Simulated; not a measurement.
A plane-wave DFT run (scalar-relativistic PAW potentials unless the input names others): input and command.

```yaml
crystal:
  lattice:
    - [2.9204556108, 0.0, 0.0]
    - [0.0, 2.9204556108, 0.0]
    - [0.0, 0.0, 2.9204556108]
  atoms:
    - { symbol: Al, position: [0.0, 0.0, 0.0] }
    - { symbol: Rh, position: [0.5, 0.5, 0.5] }
basis:
  ecutwfc: 420
kpoints:
  mp_grid: { grid: [1, 1, 1] }
hamiltonian:
  xc: pbe
scf:
  occupations: { method: gaussian, width: 0.1 }
  max_iter: 60
output:
  forces: true
  eigenvalues: true
  stress: true
```

```bash
dft run input.yaml --threads 1 --pin off --max-ram 1331MiB --backend cpu --events-out ev --progress --plain --runs-dir out
```

Abridged log:
```
Basis set: ecut = 420 eV, 461 PW (Γ), exchange–correlation on 40×40×40 points (8 copies of the dense FFT grid, shifted against one another)
Bands: 14, of which v1, the nominal top of the filled ones, is band 10 counted from 1 (9 counted from 0)
Symmetry: 48 space group operations
k-points: 1
SCF iter   1: F=—  HF=-6945.242061 eV  |F-HF|=—  |Δ(HF+E_count)|=         —  Δρ=1.64e-1  dr2=8.81e0  ethr=1.77e-3  ⟨swp⟩=5.0  Hψ=75  notcnv=0
SCF iter   2: F=—  HF=-6943.010774 eV  |F-HF|=—  |Δ(HF+E_count)|=    2.23e0  Δρ=1.12e-1  dr2=2.05e0  ethr=1.77e-3  ⟨swp⟩=4.0  Hψ=41  notcnv=0
SCF iter   3: F=—  HF=-6942.437712 eV  |F-HF|=—  |Δ(HF+E_count)|=   5.73e-1  Δρ=3.50e-2  dr2=9.48e-2  ethr=1.77e-3  ⟨swp⟩=2.0  Hψ=36  notcnv=0
SCF iter   4: F=—  HF=-6942.405089 eV  |F-HF|=—  |Δ(HF+E_count)|=   3.26e-2  Δρ=3.56e-3  dr2=2.75e-3  ethr=4.74e-4  ⟨swp⟩=2.0  Hψ=24  notcnv=0
SCF iter   5: F=—  HF=-6942.404503 eV  |F-HF|=—  |Δ(HF+E_count)|=   5.86e-4  Δρ=1.72e-3  dr2=9.08e-4  ethr=1.38e-5  ⟨swp⟩=2.0  Hψ=20  notcnv=0
SCF iter   6: F=—  HF=-6942.404206 eV  |F-HF|=—  |Δ(HF+E_count)|=   2.97e-4  Δρ=6.59e-4  dr2=1.40e-4  ethr=4.54e-6  ⟨swp⟩=2.0  Hψ=17  notcnv=0
SCF iter   7: F=—  HF=-6942.404153 eV  |F-HF|=—  |Δ(HF+E_count)|=   5.29e-5  Δρ=1.27e-4  dr2=4.38e-6  ethr=7.00e-7  ⟨swp⟩=2.0  Hψ=17  notcnv=0
SCF iter   8: F=—  HF=-6942.404208 eV  |F-HF|=—  |Δ(HF+E_count)|=   5.47e-5  Δρ=1.17e-5  dr2=1.79e-8  ethr=5.00e-10  ⟨swp⟩=3.0  Hψ=55  notcnv=0
SCF iter   9: F=-6942.404208 eV  HF=-6942.404208 eV  |F-HF|=7.82e-11  |Δ(HF+E_count)|=   6.36e-9  Δρ=1.31e-6  dr2=1.88e-10  ethr=8.93e-11  ⟨swp⟩=2.0  Hψ=45  notcnv=0
SCF 1 converged in 9 iterations: F = -6942.404208 eV  dr2 = 1.88e-10
SCF converged after 9 iterations
Free energy (F): -6942.404208 eV
Harris-Foulkes:  -6942.404208 eV  (|F-HF|=7.82e-11)
Internal energy: -6942.404208 eV  (E = F + TS)
E sigma→0 (E₀):  -6942.404208 eV
Fermi energy:    21.375825 eV
--- Forces (eV/Å), atoms counted from 1 ---
  atom   1  Al     0.00000000     0.00000000     0.00000000
  atom   2  Rh     0.00000000     0.00000000     0.00000000
--- Stress (GPa, compression-positive) ---
       15.231590       0.000000       0.000000
        0.000000      15.231590       0.000000
        0.000000       0.000000      15.231590
  P = ⅓ Tr σ = 15.2316 GPa (152.316 kbar)
```

Problem. What should be changed?

Solution. The fault is one k-point for a small cell (kpoints.mp_grid.grid: [14, 14, 14] → [1, 1, 1], the first being the value of the sound run). Setting it back cures it. The run converged all the same, with an energy at zero smearing 11.54 meV/atom above the reference's, pressure 15.23 GPa, largest force 0.000 eV/Å, gap on the mesh 3.70 eV, so convergence alone doesn't show that an input is right. A reference run from the same start on usual settings converged with pressure 19.17 GPa, largest force 0.000 eV/Å, no gap on the mesh.

Of two timed runs behind this (inputs of 2 atoms), the shorter took 0.29 s of wall time and the longer 1.2 s, on one thread (processor not recorded). Among them: PBE single point, 1.2 s. The program was a development build.
